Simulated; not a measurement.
**KIO3: excitons and shallow donors from band masses and screening**

These are results of an electronic-structure code, DFT PBE, scalar-relativistic, plane waves, PAW, not measurements.

Plane waves to 420 eV, a k mesh through Γ of 6×6×6 on the computed 5-atom cell and Gaussian smearing (0.02 eV); no spin polarisation.

Relaxed cell: R3m, a = 6.298 Å, b = 6.298 Å, c = 8.306 Å, α = 90.00°, β = 90.00°, γ = 120.00°, 5 atoms in the primitive cell. Whether it is the stable form of this composition wasn't checked.

The calculation gives a Kohn–Sham gap of 2.59 eV, an electron mass of 0.469 mₑ and a hole mass of 0.643 mₑ (harmonic means over x, y, z and over the bands degenerate at each edge), and ε∞ = 4.08 (independent particles, mean of the diagonal). Masses and screening differ among the axes, which the isotropic model averages.

Problem. Estimate the binding energy and radius of a Wannier–Mott exciton and of a shallow donor, and say whether the hydrogenic model can hold.

Solution. The reduced mass is μ = mₙmₕ/(mₙ + mₕ) = 0.271 mₑ, with mₙ and mₕ the band masses. With E_b = 13.606 eV × μ/ε² and a = 0.529 Å × ε/μ (μ in mₑ) the exciton has E_b = 222 meV and a = 8.0 Å. For a donor μ is the electron mass: 383 meV and 4.6 Å. The radius isn't large against the shortest lattice vector (4.57 Å), so the continuum picture is doubtful and the numbers are only a scale. In a polar crystal the ions screen too, so a state bound more weakly than an optical phonon feels the larger static constant, which lowers the energy and widens the orbit. The other way, the small Kohn–Sham gap and the missing local fields make ε∞ too large and the masses tend to be too light, which underbinds.

Spin-orbit coupling is left out, which matters for the bands of heavy elements.

Cost: 4 runs of about 3.7 core-minutes in all, on Arm Neoverse V2 (shared hosts).